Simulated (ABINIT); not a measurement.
The system is SrC2.

```
CELL_PARAMETERS angstrom
-2.05715 2.05715 3.38300
2.05715 -2.05715 3.38300
2.05715 2.05715 -3.38300
ATOMIC_POSITIONS crystal
Sr 0.00000 0.00000 0.00000
C 0.58800 0.58800 0.00000
C 0.41200 0.41200 0.00000
```

```yaml
Program: ABINIT 10.8.3 (patched build)
Task: relaxation of cell and atoms
Functional: LDA
Potentials_or_basis: JTH PAW LDA v2.0
Cutoff: 517 eV
k_mesh: 9 × 9 × 9
Occupations: fermi-dirac, width 0.05 eV
Spin: no spin polarisation
```

At the start: pressure 2.7 GPa; volume 19.09 Å³/atom.

Question: How do energy, volume and symmetry change on relaxing?

Answer: Over 11 steps the energy falls by 78.7 meV/atom and the volume is 17.74 Å³/atom (-7.1 %); space group I4/mmm (No. 139, to 0.05 Å).

The path:
| step | energy change (eV) | largest force (eV/Å) | pressure (GPa) | volume (Å³) |
| --- | --- | --- | --- | --- |
| 1 | 0.0000 | 6.2051 | 2.69 | 57.27 |
| 2 | 0.0556 | 5.0238 | -9.62 | 57.73 |
| 3 | -0.1891 | 1.0758 | -4.47 | 56.83 |
| 4 | -0.2100 | 0.5758 | -2.01 | 56.03 |
| 5 | -0.2193 | 0.4703 | -1.60 | 55.44 |
| 6 | -0.2352 | 0.0190 | 0.17 | 53.18 |
| 7 | -0.2355 | 0.0391 | -0.01 | 53.30 |
| 8 | -0.2358 | 0.0415 | -0.14 | 53.37 |
| 9 | -0.2360 | 0.0204 | -0.11 | 53.31 |
| 10 | -0.2361 | 0.0041 | -0.03 | 53.24 |
| 11 | -0.2361 | 0.0001 | 0.00 | 53.22 |

Final structure:
```
Sr C
1.0
    -1.99541    1.99541    3.34156
     1.99541   -1.99541    3.34156
     1.99541    1.99541   -3.34156
Sr C
1 2
Direct
  0.00000 0.00000 0.00000
  0.59373 0.59373 0.00000
  0.40627 0.40627 0.00000
```

Caveat: the atomic spheres overlap.

Run time: the LDA cell relaxation behind this (3 atoms in its input) took 2.3 min of wall time on 4 MPI ranks of Arm Neoverse V2. Launch command: `mpirun --bind-to none -np 4 abinit run.abi > log 2>&1`. The host was shared with other jobs.
